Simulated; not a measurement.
A plane-wave DFT run (scalar-relativistic PAW potentials unless the input names others): input and command.

```yaml
crystal:
  lattice:
    - [0.0, 0.0, -6.6411715163]
    - [6.0624807896, 3.5001749158, 0.0]
    - [0.0, -7.0003498317, 0.0]
  atoms:
    - { symbol: In, position: [1.0050118844, 0.6666666667, 0.0] }
    - { symbol: Al, position: [1.0000978402, 1.0, 0.6666666667] }
    - { symbol: Al, position: [0.4976170745, 0.6585033164, 0.6526588274] }
    - { symbol: Al, position: [0.4976170745, 0.3274888443, 1.0081633503] }
    - { symbol: Al, position: [0.4976170745, 1.0140078393, 0.3391778223] }
    - { symbol: As, position: [0.6526415761, 0.3333333333, 0.3333333333] }
    - { symbol: As, position: [0.6259315839, 1.0, 0.6666666667] }
    - { symbol: As, position: [0.5985234446, 0.6666666667, 0.0], spin: 0.24 }
    - { symbol: As, position: [0.1232125225, 0.6277039453, 0.6038073745] }
    - { symbol: As, position: [0.1232125225, 0.3094367625, 1.0389627214] }
    - { symbol: As, position: [0.1232125225, 1.0628592922, 0.3572299041] }
basis:
  ecutwfc: 420
  xc_grid: 2
kpoints:
  mp_grid: { grid: [2, 2, 4], shift: [0.5, 0.0, 0.0] }
hamiltonian:
  xc: pbe
scf:
  occupations: { method: gaussian, width: 0.02 }
  max_iter: 80
output:
  forces: true
  eigenvalues: true
magnetization:
  spin_polarized: true
```

```bash
dft run input.yaml --threads 4 --pin off --max-ram 10240MiB --backend cpu --events-out ev --progress --plain --runs-dir out
```

Abridged log:
```
Pseudopotentials: kind: paw
Pseudopotential: In, paw, valence charge 13, recommended cutoff 420 eV (normal)
Pseudopotential: Al, paw, valence charge 3, recommended cutoff 420 eV (normal)
Pseudopotential: As, paw, valence charge 15, recommended cutoff 420 eV (normal)
Functional definition: PBE
Crystal: 11 atoms, lattice volume = 281.848 Å³
Basis set: ecut = 420 eV, 5477 PW (Γ), exchange–correlation on 90×96×96 points (8 copies of the dense FFT grid, shifted against one another)
Bands: 70, of which v1, the nominal top of the filled ones, is band 58 counted from 1 (57 counted from 0)
Symmetry: 1 space group operations
k-points: 8 of 16 (time reversal used)
Initial density: superposition of atomic densities (chi_scale 0.1, normalization cell)
Starting moments: Σ|m| = 0.24 μB on 1 of 11 sites
Initial wavefunctions: pseudopotential atomic-orbital guess
Functional: x = pbe(κ = 0.804, μ = 0.21951497), c = pbe(β = 0.06672455)
SCF iter   1: F=—  HF=-36887.100462 eV  |F-HF|=—  |Δ(HF+E_count)|=         —  Δρ=1.66e-2 (↑1.64e-2 ↓1.66e-2) dr2=4.42e0  dr2_m=7.15e-2  M=0.034 μB ∫|m|=0.045 μB  β_m=0.30  ethr=3.10e-3  ⟨swp⟩=6.5  Hψ=4418  notcnv=0  defer=6
spin=Collinear: Resta preconditioning applied to the charge; magnetization (m = ρ↑ − ρ↓) channel mixes plain (no charge-response kernel on spin).
SCF iter   2: F=—  HF=-36886.564743 eV  |F-HF|=—  |Δ(HF+E_count)|=   5.36e-1  Δρ=1.18e-2 (↑1.17e-2 ↓1.18e-2) dr2=1.76e0  dr2_m=3.52e-2  M=0.033 μB ∫|m|=0.042 μB  β_m=0.30  ethr=3.10e-3  ⟨swp⟩=1.9  Hψ=1365  notcnv=0  defer=80
spin=Collinear: Kerker preconditioning applied to the charge; magnetization (m = ρ↑ − ρ↓) channel mixes plain (no charge-response kernel on spin).
SCF iter   3: F=—  HF=-36886.283386 eV  |F-HF|=—  |Δ(HF+E_count)|=   2.81e-1  Δρ=6.53e-3 (↑6.39e-3 ↓6.53e-3) dr2=5.48e-1  dr2_m=1.74e-2  M=0.037 μB ∫|m|=0.044 μB  β_m=0.30  ethr=1.53e-3  ⟨swp⟩=2.0  Hψ=1292  notcnv=0  defer=84
SCF iter   4: F=—  HF=-36886.225076 eV  |F-HF|=—  |Δ(HF+E_count)|=   5.83e-2  Δρ=2.58e-3 (↑2.49e-3 ↓2.58e-3) dr2=7.67e-2  dr2_m=8.70e-3  M=0.060 μB ∫|m|=0.065 μB  β_m=0.30  ethr=4.76e-4  ⟨swp⟩=2.5  Hψ=1376  notcnv=0  defer=80
SCF iter   5: F=—  HF=-36886.222927 eV  |F-HF|=—  |Δ(HF+E_count)|=   2.15e-3  Δρ=1.83e-3 (↑1.83e-3 ↓1.66e-3) dr2=2.71e-2  dr2_m=4.54e-3  M=0.094 μB ∫|m|=0.100 μB  β_m=0.30  ethr=6.67e-5  ⟨swp⟩=2.0  Hψ=1902  notcnv=0  defer=80
SCF iter   6: F=—  HF=-36886.228090 eV  |F-HF|=—  |Δ(HF+E_count)|=   5.16e-3  Δρ=1.27e-3 (↑1.27e-3 ↓1.09e-3) dr2=4.11e-3  dr2_m=2.79e-3  M=0.141 μB ∫|m|=0.148 μB  β_m=0.30  ethr=2.36e-5  ⟨swp⟩=2.8  Hψ=1910  notcnv=0  defer=76
SCF iter   7: F=—  HF=-36886.229004 eV  |F-HF|=—  |Δ(HF+E_count)|=   9.13e-4  Δρ=1.05e-3 (↑1.05e-3 ↓9.44e-4) dr2=1.52e-3  dr2_m=2.32e-3  M=0.196 μB ∫|m|=0.208 μB  β_m=0.30  ethr=3.58e-6  ⟨swp⟩=2.0  Hψ=2157  notcnv=0  defer=76
SCF iter   8: F=—  HF=-36886.231212 eV  |F-HF|=—  |Δ(HF+E_count)|=   2.21e-3  Δρ=1.04e-3 (↑8.63e-4 ↓1.04e-3) dr2=8.26e-4  dr2_m=2.20e-3  M=0.234 μB ∫|m|=0.257 μB  β_m=0.30  ethr=1.32e-6  ⟨swp⟩=2.0  Hψ=1504  notcnv=0  defer=76
Mixer restart at iter 8: flushing history
spin-set hold released at iteration 8 (site moments contracting): the magnetisation degrees of freedom join the quasi-Newton model from the next iteration; the mixer history was flushed
   ...
SCF iter  11: F=—  HF=-36886.244128 eV  |F-HF|=—  |Δ(HF+E_count)|=   3.67e-3  Δρ=4.03e-4 (↑3.81e-4 ↓4.03e-4) dr2=1.88e-4  dr2_m=3.80e-4  M=0.260 μB ∫|m|=0.536 μB  β_m=0.91  ethr=2.84e-7  ⟨swp⟩=2.9  Hψ=2101  notcnv=0  defer=76
SCF iter  12: F=—  HF=-36886.245961 eV  |F-HF|=—  |Δ(HF+E_count)|=   1.83e-3  Δρ=7.08e-5 (↑7.08e-5 ↓5.33e-5) dr2=7.27e-5  dr2_m=4.59e-6  M=0.252 μB ∫|m|=0.642 μB  β_m=0.96  ethr=1.64e-7  ⟨swp⟩=3.0  Hψ=2382  notcnv=0  defer=76
SCF iter  13: F=—  HF=-36886.246059 eV  |F-HF|=—  |Δ(HF+E_count)|=   9.83e-5  Δρ=2.35e-5 (↑2.35e-5 ↓2.26e-5) dr2=1.69e-5  dr2_m=2.44e-7  M=0.252 μB ∫|m|=0.648 μB  β_m=0.98  ethr=6.32e-8  ⟨swp⟩=2.0  Hψ=1914  notcnv=0  defer=76
SCF iter  14: F=—  HF=-36886.246059 eV  |F-HF|=—  |Δ(HF+E_count)|=   1.18e-7  Δρ=1.28e-5 (↑1.28e-5 ↓1.06e-5) dr2=4.98e-6  dr2_m=9.34e-8  M=0.252 μB ∫|m|=0.648 μB  β_m=0.92  ethr=1.47e-8  ⟨swp⟩=2.0  Hψ=1852  notcnv=0  defer=76
SCF iter  15: F=—  HF=-36886.246059 eV  |F-HF|=—  |Δ(HF+E_count)|=   3.40e-7  Δρ=5.91e-6 (↑5.91e-6 ↓5.49e-6) dr2=9.52e-7  dr2_m=1.77e-8  M=0.252 μB ∫|m|=0.649 μB  β_m=0.82  ethr=4.33e-9  ⟨swp⟩=2.0  Hψ=1969  notcnv=0  defer=76
SCF iter  16: F=—  HF=-36886.246058 eV  |F-HF|=—  |Δ(HF+E_count)|=   2.42e-7  Δρ=3.80e-6 (↑3.80e-6 ↓2.70e-6) dr2=1.72e-7  dr2_m=1.10e-8  M=0.252 μB ∫|m|=0.649 μB  β_m=0.91  ethr=8.28e-10  ⟨swp⟩=2.0  Hψ=1969  notcnv=0  defer=76
SCF iter  17: F=—  HF=-36886.246059 eV  |F-HF|=—  |Δ(HF+E_count)|=   8.69e-8  Δρ=1.50e-6 (↑1.50e-6 ↓1.36e-6) dr2=1.90e-8  dr2_m=3.41e-9  M=0.252 μB ∫|m|=0.649 μB  β_m=0.94  ethr=8.70e-11  ⟨swp⟩=11.4  Hψ=4696  notcnv=0
SCF iter  18: F=-36886.246059 eV  HF=-36886.246059 eV  |F-HF|=1.59e-9  |Δ(HF+E_count)|=   1.77e-8  Δρ=4.17e-7 (↑3.94e-7 ↓4.17e-7) dr2=3.38e-9  dr2_m=5.90e-11  M=0.252 μB ∫|m|=0.649 μB  ethr=1.66e-11  ⟨swp⟩=3.1  Hψ=3025  notcnv=0
SCF 1 converged in 18 iterations: F = -36886.246059 eV  dr2 = 3.38e-9
SCF converged after 18 iterations
Magnetization: 0.2516 μB (57.6258 up, 57.3742 down)
Absolute magnetization: 0.6503 μB (∫|ρ↑−ρ↓|, with the PAW one-centre terms)
Spin contamination: 0.2473 ħ² per cell (⟨S²⟩ above its minimum at these occupations)
Per-site moments (μB) at R_I (Å): [(-0.00894771, 1.11356827), (-0.00402363, 1.02502219), (0.00733713, 1.02297190), (0.00683399, 1.02297190), (0.00663663, 1.02297190), (0.15715631, 1.02297190), (0.00424372, 1.02502219), (-0.00302223, 1.02923803), (-0.01036362, 1.03308885), (-0.01674307, 1.03308885), (-0.00613947, 1.03308885)]
Free energy (F): -36886.246059 eV
Harris-Foulkes:  -36886.246059 eV  (|F-HF|=1.59e-9)
Internal energy: -36886.245990 eV  (E = F + TS)
E sigma→0 (E₀):  -36886.246024 eV
Entropy (-TS):   -0.000068 eV (-0.006 meV/atom)
Fermi energy:    5.876095 eV
--- Forces (eV/Å), atoms counted from 1 ---
  atom   1  In     0.01870691    -0.02370108    -0.08582221
  atom   2  Al     0.01830248     0.07414637    -0.06738282
  atom   3  Al     0.05375480     0.01104782    -0.01632648
  atom   4  Al     0.03652829     0.03811084    -0.01251414
  atom   5  Al    -0.02413624    -0.00718922     0.00298855
  atom   6  As    -0.02862783    -0.00229680    -0.00123427
  atom   7  As    -0.01931637    -0.01856257    -0.04432681
  atom   8  As    -0.01917870    -0.02359883     0.02394160
  atom   9  As    -0.04464837     0.01592040     0.05991781
  atom  10  As     0.10413795     0.04304059     0.06091012
  atom  11  As    -0.09552285    -0.10691893     0.07983532
```

Find the fault.

The fault is a mesh that breaks the symmetry (kpoints.mp_grid.grid: [2, 3, 3] → [2, 2, 4], the first being the value of the sound run). Setting it back cures it. The log, from which this was withheld above, says: «Warning: crystal.symmetry: narrowed to the stabiliser of the k-point mesh — unitary ops 3 → 1; excluded 2 operations that carry a point of the 2×2×4 mesh (shift [0.5, 0, 0]) off the mesh (the run samples exactly the mesh kpoints.mp_grid names, as under crystal.symmetry.detect: false, and its converged state has the mesh's symmetry, not the crystal's; ε∞ …» The run converged all the same, with an energy at zero smearing 2.32 meV/atom above the reference's, largest force 0.164 eV/Å, no gap on the mesh, so convergence alone doesn't show that an input is right. A reference run on usual settings, whose relaxation ended at this geometry, converged, and the end of its own relaxation has largest force 0.007 eV/Å, no gap on the mesh.

Time: 19 s on 4 threads of Arm Neoverse V1, with other jobs on the host, peak memory 0.83 GiB.